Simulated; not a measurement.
Calculated ¹⁷O NMR of the central transition for KPO3

Cell: a computed structure from the Materials Project (it need not be an observed phase), atoms as given.

```cif
data_KPO3
_symmetry_space_group_name_H-M 'Pnma'
_symmetry_Int_Tables_number 62
_cell_length_a 4.4453
_cell_length_b 5.8168
_cell_length_c 12.4259
_cell_angle_alpha 90.000
_cell_angle_beta 90.000
_cell_angle_gamma 90.000
loop_
_atom_site_label
_atom_site_type_symbol
_atom_site_symmetry_multiplicity
_atom_site_Wyckoff_symbol
_atom_site_fract_x
_atom_site_fract_y
_atom_site_fract_z
K K 4 c 0.2320 0.7500 0.5925
P P 4 c 0.6805 0.2500 0.6725
O9 O 4 c 0.3338 0.2500 0.7101
O13 O 8 d 0.2601 0.5297 0.3839
```

One atom of each set is listed.

Computed with an electronic-structure code: DFT, r2SCAN, plane waves and PAW, scalar-relativistic, 500 eV cutoff, Γ-centred 6×4×2 k-points, Fermi–Dirac smearing 0.02 eV.

¹⁷O has I = 5/2 and Q = -25.58 mb (Pyykkö 2018); at 21.1 T its Larmor frequency is ν₀ = 121.8 MHz. Only the quadrupole interaction is simulated: positions count from each site's isotropic chemical shift, and J coupling is left out, as are shift anisotropy and dipolar coupling, which fast spinning averages.

**Question.** What does the ¹⁷O spectrum (fast magic-angle spinning) show for each site?

**Answer.** 

```tsv
site	first shell	C_Q (MHz)	η	P_Q (MHz)	δ_QIS (ppm)	breadth (kHz)
O9	2 P at 1.61 Å, angle 132°; also 2 K at 3.29 Å	-8.06	0.50	8.39	-28.5	8.05
O13	1 P at 1.48 Å; also 3 K at 2.74–2.89 Å	-4.59	0.19	4.62	-8.63	2.37
```

δ_QIS = −(ν_Q²/30ν₀²)[I(I+1) − 3/4](1 + η²/3) × 10⁶ ppm with ν_Q = 3|C_Q|/[2I(2I−1)]; it falls as 1/B₀² in ppm, and the breadth as 1/B₀ in kHz.

At O9 V_zz runs parallel to the line that joins its two neighbours (within 1°). At O13 V_zz points along its bond to P (within 1°).

The run behind this (20 atoms in its input) needed 62 s (wall time) on one thread of Intel Xeon 6975P-C (Granite Rapids). Command: `dft run input.yaml --threads 1 --pin off --max-ram 2560MiB --backend cpu --events-out ev --progress --plain --runs-dir out`. The host was shared, so the time is rough. The program was a development build.
